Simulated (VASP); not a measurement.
Write the native input for VASP 6.6.1 that does the following.

```yaml
Task: optical spectrum
Functional: LDA
Potentials_or_basis: VASP PAW LDA potentials, release 64 (Si)
Cutoff: 520 eV
k_mesh: 11 × 10 × 6
Occupations: gaussian, width 0.02 eV
Spin: no spin polarisation
Further_INCAR_settings: ALGO = Normal; EDIFF = 1e-07; NBANDS = 36
```

The structure of Si lies in POSCAR:

```
Si
1.0
    0.0000000000      0.0000000000      2.4663543900
    2.6205428100      0.0000000000      0.0000000000
    0.0000000000      4.5389133000      0.0000000000
Si
2
Direct
    0.8650043700      0.0204068500      0.9092805900
    0.1349956300      0.4795931500      0.5907194100
```

This isn't the form of Si at room conditions, which is diamond.

The cell isn't the ideal one: all atoms moved at random, sigma 0.4 Å a component.

The input as run:

INCAR

```
ALGO = Normal ; CSHIFT = 0.1
EDIFF = 1E-7 ; ENCUT = 520
ISIF = 2 ; ISMEAR = 0
LASPH = T ; LCHARG = F
LOPTICS = T ; LREAL = F
LWAVE = F ; NBANDS = 36
NEDOS = 2000 ; NELM = 60
PREC = Accurate ; SIGMA = 0.02
```

KPOINTS

```
k-points
0
Gamma
  11 10 6
```

Potentials or basis: VASP PAW LDA potentials, release 64 (Si).

Command:

```console
$ cat potpaw_LDA.64/Si/POTCAR > POTCAR
$ mpirun -np 1 vasp_std > vasp.out
```

Results of the run:

```json
{
 "Pressure": "37.6 GPa",
 "Largest force": "7.718 eV/Å",
 "Band gap on the k mesh": "none (metal or under the smearing width)"
}
```

Caveat: the pressure on the cell as given is tens of GPa; spectra need much finer meshes, so this one isn't converged; independent-particle spectra lack excitons; the intraband (Drude) part of a metal's response may be missing; forces of over 1 eV/Å show positions far from the minimum, so gaps and moduli don't describe the material at rest.

Run time: 99 s on 1 thread of Intel(R) Xeon(R) 6975P-C (Granite Rapids), on a shared host, peak memory 0.41 GiB.
